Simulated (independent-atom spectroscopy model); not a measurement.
Simulated microprobe data: single-scattering Monte Carlo (8000 tracks, Dirac elastic cross sections, Joy-Luo stopping), k-ratios against notional pure-element standards, absorption on the way out, no fluorescence or Coster-Kronig feeding. H to Be give no line.

Task: At 15 keV and take-off angle 52.5° a compound of density 5.262 g/cm³ gives the k-ratios Ca Kα 0.132, Cu Kα 0.583, P Kα 0.212. It holds only these elements. What is its simplest formula?

Result: The composition follows by iterating the matrix correction: Ca₂Cu₆P₅, with mass fractions Ca 13.0 %, Cu 61.9 %, P 25.1 %. The matrix corrections, mass fraction over k-ratio, are Ca 0.99, Cu 1.06, P 1.19; the escaping fractions of the generated X-rays are Ca 0.92, Cu 0.99, P 0.74.

Run: 0.65 s of CPU time on 1 thread of Intel(R) Xeon(R) Processor @ 2.60GHz (shared host), peak memory 0.87 GiB. The time includes the standards where they had not yet been cached.
